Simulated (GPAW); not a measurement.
The system is CaF2.

```
Ca F
1.0
     3.74957    0.00000    0.00000
     0.00000    3.74957    0.00000
     0.00000    0.00000    3.02289
Ca F
1 2
Direct
  0.00000 0.00000 0.50000
  0.50000 0.00000 0.00000
  0.00000 0.50000 0.00000
```

The cell comes from a database or a generator and needn't be the stable form of this composition.

```yaml
Program: GPAW 26.7.0
Task: single point
Functional: PBE
Potentials_or_basis: GPAW PAW data sets (gpaw-data 1.2.1)
Cutoff: 800 eV
Basis: pw
k_mesh: 7 × 7 × 9
Occupations: fermi-dirac, width 0.05 eV
Spin: no spin polarisation
```

On this cell: pressure -1.3 GPa; largest force under 0.003 eV/Å; band gap on the k mesh 5.22 eV, indirect (least direct gap 5.76 eV).

The same run follows on a disturbed copy (atoms moved at random, drawn with an rms of 0.05 Å):

```xyz
3
Lattice="3.7496 0.0000 0.0000 0.0000 3.7496 0.0000 0.0000 0.0000 3.0229" Properties=species:S:1:pos:R:3 pbc="T T T"
Ca   -0.0087    0.0254    1.5483
F     1.8654   -0.0399    0.0300
F     0.0448    1.8963    0.0009
```

Problem. What changes?

Solution. The energy moves by +4.6 meV/atom; pressure -1.3 GPa; largest force 0.297 eV/Å; band gap on the k mesh 5.22 eV, indirect (least direct gap 5.75 eV).

Forces in eV/Å, atoms in the order of the input:
```
Ca   0.037 -0.054 -0.062
F    0.171  0.240  0.035
F   -0.209 -0.186  0.028
```

Stress tensor (GPa, compression positive):
```
-1.27  0.12  0.03
 0.12 -1.23  0.03
 0.03  0.03 -1.29
```

Caveats: an odd mesh through Γ misses points on the zone boundary, where band edges often lie.

Of two timed runs behind this (PBE single point; inputs of 3 atoms), the shorter needed 23 s of wall time and the longer 95 s, on one thread of AMD EPYC 7B13 (Zen 3). The hosts were shared with other jobs.
